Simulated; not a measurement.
Bulk crystal (PbO) after relaxation:

```
Pb O
1.0
     3.98785    0.00000    0.00000
     0.00000    3.98785    0.00000
     0.00000    0.00000    5.07674
Pb O
2 2
Direct
  0.00000 0.50000 0.23328
  0.50000 0.00000 0.76672
  0.00000 0.00000 0.00000
  0.50000 0.50000 0.00000
```

Miller indices refer to the conventional cell of P4/nmm (No. 129), a = 3.988 Å, b = 3.988 Å, c = 5.077 Å, α = 90.00°, β = 90.00°, γ = 90.00°. The bulk's gap is 1.23 eV.

The (001) slab of 9 planes, 12.5 Å thick with 15 Å of vacuum as cut; outer planes Pb (top) and Pb (bottom).

These are results of DFT PBEsol, scalar-relativistic, plane waves, PAW, not measurements. Plane waves to 420 eV, a k mesh through Γ of 7×7×1 on the computed 12-atom cell and Gaussian smearing (0.05 eV); no spin polarisation. The cell repeats along c with a dipole correction in the vacuum.

The surface energy is small: either the cut is weakly bound (this functional has no dispersion correction), or the bulk reference is not the lowest structure.

Results for the relaxed slab:

For the relaxed slab, the surface energy (mean of both faces) is 0.08 J/m². The gap of the slab on the mesh is 1.85 eV. The bulk valence band top under the vacuum level is 4.14 eV. The bulk conduction band bottom under the vacuum level is 2.92 eV.

Relaxation lowers the energy by 0.000 J/m² a face; the largest move is 0.005 Å.

```tsv
plane (bottom to top)	atoms	spacing to next, bulk (Å)	relaxed (Å)	change (%)
1	Pb	1.184	1.186	+0.1
2	O2	1.184	1.187	+0.2
3	Pb	2.708	2.709	0.0
4	Pb	1.184	1.184	0.0
5	O2	1.184	1.184	0.0
6	Pb	2.708	2.709	0.0
7	Pb	1.184	1.187	+0.2
8	O2	1.184	1.186	+0.1
9	Pb
```

Spin-orbit coupling is left out, which matters for the bands of heavy elements. An odd mesh misses points on the zone edge, so a gap read on it can be too wide.

Wall-clock times, where recorded: PBEsol single point (2 runs, 4 to 12 atoms), 16 to 46 s each; PBEsol cell relaxation (4 atoms), 52 s; PBEsol relaxation (12 atoms), 3.1 min. They ran on one thread (processor not recorded). This isn't a like-for-like benchmark. The program was a development build.
